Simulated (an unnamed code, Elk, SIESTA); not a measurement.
One calculation of MgSe, 3 ways

```
CELL_PARAMETERS angstrom
4.22147 0.00000 0.00000
-2.11073 3.65590 0.00000
0.00000 0.00000 6.81672
ATOMIC_POSITIONS crystal
Se 0.33333 0.66667 0.37669
Se 0.66667 0.33333 0.87669
Mg 0.33333 0.66667 0.99831
Mg 0.66667 0.33333 0.49831
```

The cell comes from a database or a generator and needn't be the stable form of this composition.

Alike in all runs: task band structure; functional PBEsol; k mesh 7 × 7 × 4; occupations fermi-dirac, width 0.05 eV; no spin polarisation; no spin-orbit coupling. Pressure is positive in compression and, in plane waves, holds the error of the finite cutoff. Gaps are the smaller of the mesh's and the band path's.

```csv
program and potentials,plane-wave cutoff (eV),notes,band gap (eV),pressure (GPa)
"SIESTA, files PseudoDojo sr-pbesol-0.4.1-standard, DZP (energy shift 0.003 Ry; two zetas on semicore shells)",-,atomic basis,2.52,0.83
"Elk, all-electron APW+lo",-,-,2.52,-
"unnamed code, all-electron LAPW, scalar-relativistic",-,-,2.52,-0.26
```

All agree on the band gap. The pressure spans -0.26 (unnamed code, all-electron LAPW, scalar-relativistic) to 0.83 GPa (SIESTA, files PseudoDojo sr-pbesol-0.4.1-standard, DZP (energy shift 0.003 Ry; two zetas on semicore shells)), with all-electron results at -0.26. Spin-orbit coupling, left out here, moves the band edges of heavy atoms. Rows in atomic bases carry the error of their basis and grid, which can be large.

Differences between rows come from potentials, basis sets and numerical settings, since the functional is the same but for its coding. Runs on potential files found faulty are left out.

Wall times with 4 atoms in the input: PBEsol band structure in the unnamed code, 18 s on 2 threads of Arm Neoverse V2. Each time covers all that its run computed. The hosts were shared, so the times are rough. The unnamed code was a development build.
